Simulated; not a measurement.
The system is YHg.

```
Hg Y
1.0
     3.68000    0.00000    0.00000
     0.00000    3.68000    0.00000
     0.00000    0.00000    3.68000
Hg Y
1 1
Direct
  0.00000 0.00000 0.00000
  0.50000 0.50000 0.50000
```

| Quantity | Value |
| --- | --- |
| Program | unnamed code |
| Task | relaxation of cell and atoms |
| Functional | RPBE |
| Potentials or basis | built-in PAW |
| Cutoff | 420 eV (not typed: the program's choice for these potentials) |
| k mesh | 7 × 7 × 7 |
| Occupations | fermi-dirac, width 0.05 eV |
| Spin | no spin polarisation |

At the start: volume 24.92 Å³/atom.

Task: How do energy, volume and symmetry change on relaxing?

Result: It ends after 5 steps and the volume is 26.74 Å³/atom (+7.3 %); space group Pm-3m (No. 221, to 0.05 Å).

The path:
```csv
step,energy change (eV),largest force (eV/Å),volume (Å³)
1,0.0000,0.0000,49.84
2,-0.0357,0.0000,55.67
3,-0.0514,0.0000,53.74
4,-0.0516,0.0000,53.48
5,-0.0522,0.0000,53.48
```

Final structure:
```
CELL_PARAMETERS angstrom
3.76762 0.00000 0.00000
0.00000 3.76762 0.00000
0.00000 0.00000 3.76762
ATOMIC_POSITIONS crystal
Hg 0.00000 0.00000 0.00000
Y 0.50000 0.50000 0.50000
```

Caveat: the plane-wave basis is chosen anew once the cell has moved, so the energies of steps on either side of that aren't comparable; the PAW data sets come from PBE, with cores solved anew for the run's functional, which leaves a small shift of forces and pressure.

The RPBE cell relaxation behind this (2 atoms in its input) needed 4.6 s of wall time on 2 threads of Arm Neoverse V1, with a peak memory of 0.32 GiB. Launch command: `dft run input.yaml --threads 2 --pin off --max-ram 5632MiB --backend cpu --events-out ev --progress --plain --runs-dir out`. The host was shared, so the time is rough. The program was a development build.
